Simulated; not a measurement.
GdSi2Rh2:

```
Gd Rh Si
1.0
    -2.02712    2.02712    5.00637
     2.02712   -2.02712    5.00637
     2.02712    2.02712   -5.00637
Gd Rh Si
1 2 2
Cartesian
  0.0000 0.0000 0.0000
  2.0271 0.0000 2.5032
  0.0000 2.0271 2.5032
  0.0000 0.0000 3.7735
  0.0000 0.0000 6.2393
```

The cell is a database's computed one.

```yaml
Program: an electronic-structure code
Task: relaxation of cell and atoms
Functional: revPBE
Dispersion: D4
Potentials_or_basis: built-in PAW
Cutoff: "420 eV (not typed: the program's choice for these potentials)"
k_mesh: 9 × 9 × 9
Occupations: fermi-dirac, width 0.05 eV
Spin: collinear spin, ferromagnetic start
Starting_moments: "[7.0, 0.6, 0.6, 0.0, 0.0] μB"
```

At the start: volume 16.46 Å³/atom.

Problem. Where does the relaxation end?

Solution. It ends after 5 steps and the volume is 15.97 Å³/atom (-3.0 %); space group I4/mmm (No. 139, to 0.05 Å); moment 7.12 μB per cell.

The path:
```tsv
step	energy change (eV)	largest force (eV/Å)	volume (Å³)
1	0.0000	0.2375	82.29
2	-0.0339	0.0075	79.17
3	-0.0402	0.0618	79.88
4	-0.0404	0.0015	79.86
5	-0.0393	0.0018	79.86
```

Final structure:
```yaml
crystal:
  lattice:
    - [-2.00723, 2.00723, 4.95541]
    - [2.00723, -2.00723, 4.95541]
    - [2.00723, 2.00723, -4.95541]
  atoms:
    - { symbol: Gd, position: [0.00000, 0.00000, 0.00000] }
    - { symbol: Rh, position: [0.25000, 0.75000, 0.50000] }
    - { symbol: Rh, position: [0.75000, 0.25000, 0.50000] }
    - { symbol: Si, position: [0.37908, 0.37908, 0.00000] }
    - { symbol: Si, position: [0.62092, 0.62092, 0.00000] }
```

Caveat: the plane-wave basis is chosen anew once the cell has moved, so the energies of steps on either side of that aren't comparable; without U or exact exchange the f levels are misplaced, which can close gaps and shift moments and volumes; the PAW data sets come from PBE, with cores solved anew for the run's functional, which leaves a small shift of forces and pressure.

Timing: the revPBE+D4 cell relaxation behind this (5 atoms in its input) took 55 s of wall time on 2 threads of Intel Xeon 6975P-C (Granite Rapids), with a peak memory of 0.69 GiB. Command: `dft run input.yaml --threads 2 --pin off --max-ram 5632MiB --backend cpu --events-out ev --progress --plain --runs-dir out`. The host was shared, so the time is rough. The program was a development build.
